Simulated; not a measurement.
**CdTe: changes ranked by their effect on the pressure**

```yaml
crystal:
  lattice:
    - [0.00000, 3.28211, 3.28211]
    - [3.28211, 0.00000, 3.28211]
    - [3.28211, 3.28211, 0.00000]
  atoms:
    - { symbol: Cd, position: [0.00000, 0.00000, 0.00000] }
    - { symbol: Te, position: [0.75000, 0.75000, 0.75000] }
```

Atoms are numbered in the order listed.

Structure from Materials Project entry mp-406 (possibly hypothetical), not relaxed further.

All numbers below come from DFT, PBEsol, all-electron LAPW, scalar-relativistic.

The runs use a Γ-centred 7×7×7 k mesh, Fermi–Dirac smearing of 0.01 eV, basis error target 0.5 meV/atom, no spin polarisation.

Spin–orbit coupling is off unless a change turns it on.

In this reference run the pressure is -1.3 GPa (positive in compression). Each change below is made alone, on the same k mesh, with fractional coordinates held unless an atom is moved; x, y and z are the Cartesian axes.

(1) Order the changes by the shift of the pressure, most negative first.
A. functional pbe
B. no relativity
C. functional r2scan
D. spin-orbit coupling on
E. functional lda
F. volume scaled by 0.98

Results:

(1) E (-1.5 GPa), D (0.0 GPa), F (+0.7 GPa), C (+1.2 GPa), B (+1.5 GPa), A (+2.2 GPa).

Timing: 7 timed runs behind this (inputs of 2 atoms) needed 12 to 72 s of wall time each (median 19 s), on one thread of Intel Xeon Platinum 8488C (Sapphire Rapids), where recorded. Launch command of the longest: `dft run input.yaml --threads 1 --pin off --max-ram 2048MiB --backend cpu --events-out ev --progress --plain --runs-dir out`. Some hosts were shared, and the program was a development build.
